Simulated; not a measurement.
## ScF3, space group R32: Wannier functions of the valence bands, step by step

With the DFT code, driven from Python.

Notebook, run cell by cell (the value of a cell's last expression is shown):

**Cell 1**
```python
from pathlib import Path
import warnings

import dft as az
import tomllib
```

**Cell 2**
```python
XC = 'LDA'
KGRID = (6, 6, 6)
OCCUPATIONS = 'fixed'
```

**Cell 3**
```python
warnings.simplefilter('ignore', az.DeckWarning)
```

**Cell 4**
```python
system = (
    az.Lattice.of((2.833416, 1.635874, 2.339264), (-2.833416, 1.635874, 2.339264), (0.0, -3.271747, 2.339264))
    .atom('Sc', (0.0, 0.0, 0.0))
    .atom('F', (0.5, 0.275, 0.725))
    .atom('F', (0.725, 0.5, 0.275))
    .atom('F', (0.275, 0.725, 0.5))
)
```

**Cell 5**
```python
job = (
    system.calculation()
    .functional(XC)
    .kpoints(*KGRID)
    .occupations(OCCUPATIONS)
    .wannier(mesh=(4, 4, 4), projections=[az.TrialShell('F', 'p')], minimise=True)
)
result = job.run(threads=1, backend='cpu', runs_dir='w90')
spreads = tomllib.loads(Path(result.output_folder, 'results', 'wannier.spreads.toml').read_text())
print('converged:', spreads['converged'], 'in', spreads['n_iter'], 'steps; least projectability', round(spreads['least_projectability'], 3))
print('invariant, diagonal, off-diagonal spread (A^2):', *(round(spreads[k], 4) for k in ('omega_i_ang2', 'omega_d_ang2', 'omega_od_ang2')))
for function in spreads['wannier']:
    print('centre', [round(v, 3) for v in function['r']], 'spread', round(function['spread'], 4))
```
Output:
```text
converged: True in 21 steps; least projectability 0.841
invariant, diagonal, off-diagonal spread (A^2): 7.4097 0.0056 0.0815
centre [0.649, -1.123, 3.509] spread 0.6595
centre [-1.297, 0.0, 3.509] spread 0.6595
centre [0.649, 1.123, 3.509] spread 0.6595
centre [0.632, -1.232, 3.47] spread 0.9197
centre [0.632, 1.232, 3.548] spread 0.9197
centre [0.751, 1.163, 3.47] spread 0.9197
centre [-1.383, 0.068, 3.47] spread 0.9197
centre [0.751, -1.163, 3.548] spread 0.9197
centre [-1.383, -0.068, 3.548] spread 0.9197
```

The run is spin-unpolarised. The structure is a deposited one; some such entries were measured under pressure or heat, so a shift against it needn't be the functional's error alone. Wall time of the script: 7.3 s on 1 thread of Arm Neoverse V1 (shared host), peak memory 0.38 GiB.
